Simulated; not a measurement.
EuGa2 under changes of volume

One of the cells (24.634 Å³/atom); the others are scaled copies at fixed shape and fractional positions:

```
Eu Ga
1.0
     4.34500    0.00000    0.00000
    -2.17250    3.76288    0.00000
     0.00000    0.00000    4.52000
Eu Ga
1 2
Direct
  0.00000 0.00000 0.00000
  0.66667 0.33333 0.50000
  0.33333 0.66667 0.50000
```

- Program: an electronic-structure code
- Functional: PBE
- Potentials or basis: built-in PAW
- Cutoff: 420 eV (not typed: the program's choice for these potentials)
- k mesh: 7 × 7 × 6
- Occupations: fermi-dirac, width 0.05 eV
- Spin: collinear spin, ferromagnetic start
- Starting moments: [7.0, 0.0, 0.0] μB

| volume (Å³/atom) | energy over the lowest point (meV/atom) | pressure (GPa) | moment (μB per cell) |
| --- | --- | --- | --- |
| 23.156 | ? | ? | ? |
| 23.648 | 0.68 | 0.8 | 6.93 |
| 24.141 | 0.00 | -0.3 | 6.94 |
| 24.634 | 2.37 | -1.2 | 6.96 |
| 25.126 | 7.43 | -2.1 | 6.97 |
| 25.619 | 14.90 | -2.8 | 6.99 |
| 26.112 | 24.49 | -3.4 | 7.00 |

Task: What does the run at 23.156 Å³/atom give?

Result: Energy over the lowest point 4.79 meV/atom; pressure 2.0 GPa; moment 6.92 μB per cell.

Worked out: A Birch-Murnaghan fit of order 3 (a polynomial in V^(-2/3)) to the other rows has its minimum at 24.00 Å³/atom with B0 = V·E''(V) = 50 GPa and B' = 4.9 at fixed shape and positions, which overstates the stiffness. It gives 4.79 meV/atom at 23.156 Å³/atom, against the run's 4.79, and -dE/dV = 1.9 GPa, against 2.0. A straight line through the other rows of the moment, of slope 0.0296 μB per Å³/atom, extrapolates to 6.91 μB, against the run's 6.92.

Energies are extrapolated to zero smearing.

Caveats: without U or exact exchange the f levels are misplaced, which can close gaps and shift moments and volumes.

Time and hardware: 7 timed runs behind this (PBE single point; inputs of 3 atoms) took 6 to 9.4 s of wall time each (median 7 s), on 2 threads of Arm Neoverse V2. Launch command: `dft run input.yaml --threads 2 --pin off --max-ram 5120MiB --backend cpu --events-out ev --progress --plain --runs-dir out`. The hosts were shared with other jobs. The program was a development build.
